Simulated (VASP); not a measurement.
EuSe: equation of state with PBE

EuSe:

```
Eu Se
1.0
     0.00000    3.09550    3.09550
     3.09550    0.00000    3.09550
     3.09550    3.09550    0.00000
Eu Se
1 1
Direct
  0.00000 0.00000 0.00000
  0.50000 0.50000 0.50000
```

```json
{
  "Program": "VASP 6.6.1",
  "Task": "equation of state",
  "Functional": "PBE",
  "Potentials or basis": "VASP PAW PBE potentials, release 64 (Eu, Se)",
  "Cutoff": "520 eV",
  "k mesh": "8 × 8 × 8",
  "Occupations": "fermi-dirac, width 0.05 eV",
  "Spin": "collinear spin, ferromagnetic start",
  "Starting moments": "[7.0, 0.0] μB",
  "Further INCAR settings": "ALGO = Normal; EDIFF = 1e-07; NBANDS = 22"
}
```

| Property | Result |
| --- | --- |
| Equilibrium volume | 28.37 Å³/atom |
| Bulk modulus | 44 GPa |
| Pressure derivative of the bulk modulus | 4.4 |

Energy against volume, from the lowest point:
| volume (Å³/atom) | energy (meV/atom) |
| --- | --- |
| 27.882 | 1.12 |
| 28.475 | 0.00 |
| 29.068 | 2.23 |
| 29.661 | 7.47 |
| 30.255 | 15.38 |
| 30.848 | 25.70 |
| 31.441 | 38.15 |

All runs of the series together: 13 min on 1 thread of Intel(R) Xeon(R) Platinum 8559C (Emerald Rapids), on a shared host.

Caveat: without U or exact exchange the f levels are misplaced, which can shift volumes. The state reached can hang on the start; a lower one may exist.
